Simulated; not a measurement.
# LaI2, one cell by several methods

```xyz
3
Lattice="-1.9414 1.9414 6.9850 1.9414 -1.9414 6.9850 1.9414 1.9414 -6.9850" Properties=species:S:1:pos:R:3 pbc="T T T"
La    0.0000    0.0000    0.0000
I     0.0000    0.0000    5.0991
I     0.0000    0.0000    8.8710
```

Atoms are numbered in the order listed.

The cell is COD entry 1529708, as deposited and not checked against the literature; nothing was relaxed. The listed cell was then made from it by scaling, straining or moving an atom.

Spin–orbit coupling is left out, though it moves levels of the heavy atoms by tenths of an eV or more.

Levels of theory: DFT, PBEsol, PAW with the program's default frozen-core files, scalar-relativistic; DFT, PBEsol, all-electron LAPW, scalar-relativistic.

For PAW: a Γ-centred 9×9×9 k mesh, Fermi–Dirac smearing of 0.02 eV, cutoff 420 eV, no spin polarisation; the PAW files were made with PBE, and the program remakes their frozen cores for this functional. LAPW targets a basis error of 1 meV/atom. The runs share mesh, smearing and spin set-up. Plane-wave (PAW) pressures include the program's estimate of the Pulay term.

Stress and pressure are positive in compression.

The change that made this cell: equal xx and yy strain of -1 %.

PAW results:

```
             quantity    PAW
       pressure (GPa)  -0.39
      stress xx (GPa)  -0.28
      stress zz (GPa)  -0.61
force on I2, z (eV/Å)  0.143
```

Task: What does LAPW (all electrons) give for the same quantities?

Result: 
```json
{"quantity": "pressure (GPa)", "LAPW": "-0.37"}
{"quantity": "stress xx (GPa)", "LAPW": "-0.26"}
{"quantity": "stress zz (GPa)", "LAPW": "-0.59"}
{"quantity": "force on I2, z (eV/Å)", "LAPW": "0.140"}
```

Of two timed runs behind this (inputs of 3 atoms), the shorter took 25 s of wall time and the longer 61 s, on one thread of AMD EPYC 7R43 (Zen 3). Launch command: `dft run input.yaml --threads 1 --pin off --max-ram 4096MiB --backend cpu --events-out ev --progress --plain --runs-dir out`. The hosts were shared, so the times are rough. The program was a development build.
